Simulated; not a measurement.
**Density of states of In2Pt**

```cif
data_structure
_symmetry_space_group_name_H-M 'P 1'
_symmetry_Int_Tables_number 1
_cell_length_a 4.5000
_cell_length_b 4.5000
_cell_length_c 4.5000
_cell_angle_alpha 60.000
_cell_angle_beta 60.000
_cell_angle_gamma 60.000
_cell_volume 64.44
loop_
_atom_site_label
_atom_site_type_symbol
_atom_site_fract_x
_atom_site_fract_y
_atom_site_fract_z
_atom_site_occupancy
In1 In 0.25000 0.25000 0.25000 1
In2 In 0.75000 0.75000 0.75000 1
Pt1 Pt 0.00000 0.00000 0.00000 1
```

The runs use the primitive cell with vectors (0.000, 3.182, 3.182), (3.182, 0.000, 3.182), (3.182, 3.182, 0.000) Å, to which the k mesh refers.

The geometry is COD entry 9009697, unchecked; take it as a test cell.

Spin–orbit coupling is left out, though it moves levels of the heavy atoms by tenths of an eV or more.

Computed with DFT, PBE, all-electron LAPW, scalar-relativistic.

Settings: a Γ-centred 11×11×11 k mesh, Fermi–Dirac smearing of 0.03 eV, basis error target 1 meV/atom, no spin polarisation.

States per eV and cell, averaged over 0.6 eV, from -10.0 to 5.4 eV, with energies (bin centres) from the Fermi level; empty bins are left out. The partial columns, the largest 3 alone, are projections on Löwdin-orthogonalised atomic shells (those that the program's projection atoms carry: the occupied ones and, for some elements, an empty d or f shell; other empty shells have no column), summed over atoms of an element. Weights on diffuse s and p shells depend on that basis and aren't pure angular character.

| E (eV) | total | Pt 5d | In 5p | In 5s |
| --- | --- | --- | --- | --- |
| -9.8 | 0.09 | 0.00 | 0.01 | 0.05 |
| -9.2 | 0.30 | 0.00 | 0.08 | 0.14 |
| -8.6 | 0.44 | 0.01 | 0.14 | 0.19 |
| -8.0 | 0.60 | 0.02 | 0.21 | 0.25 |
| -7.4 | 0.80 | 0.06 | 0.27 | 0.32 |
| -6.8 | 0.64 | 0.07 | 0.20 | 0.28 |
| -6.2 | 0.80 | 0.10 | 0.23 | 0.42 |
| -5.6 | 2.19 | 0.78 | 0.42 | 0.93 |
| -5.0 | 0.93 | 0.46 | 0.23 | 0.20 |
| -4.4 | 1.13 | 0.60 | 0.37 | 0.09 |
| -3.8 | 4.87 | 3.63 | 1.04 | 0.07 |
| -3.2 | 5.03 | 4.20 | 0.55 | 0.07 |
| -2.6 | 4.14 | 3.53 | 0.31 | 0.11 |
| -2.0 | 1.06 | 0.49 | 0.33 | 0.12 |
| -1.4 | 1.14 | 0.40 | 0.50 | 0.15 |
| -0.8 | 1.33 | 0.38 | 0.73 | 0.14 |
| -0.2 | 1.23 | 0.28 | 0.73 | 0.14 |
| 0.4 | 1.09 | 0.19 | 0.68 | 0.14 |
| 1.0 | 0.99 | 0.12 | 0.62 | 0.17 |
| 1.6 | 0.70 | 0.08 | 0.43 | 0.13 |
| 2.2 | 0.80 | 0.13 | 0.33 | 0.27 |
| 2.8 | 1.22 | 0.16 | 0.52 | 0.44 |
| 3.4 | 1.51 | 0.14 | 0.71 | 0.52 |
| 4.0 | 0.81 | 0.06 | 0.32 | 0.19 |
| 4.6 | 1.59 | 0.10 | 0.73 | 0.30 |
| 5.2 | 1.76 | 0.13 | 1.05 | 0.18 |

Where is the centre of the filled Pt 5d states between -14 eV and the top of the filled states?

-3.32 eV from the Fermi level.

Run time: the run behind this (3 atoms in its input) needed 63 s on one thread (processor not recorded). The program was a development build.
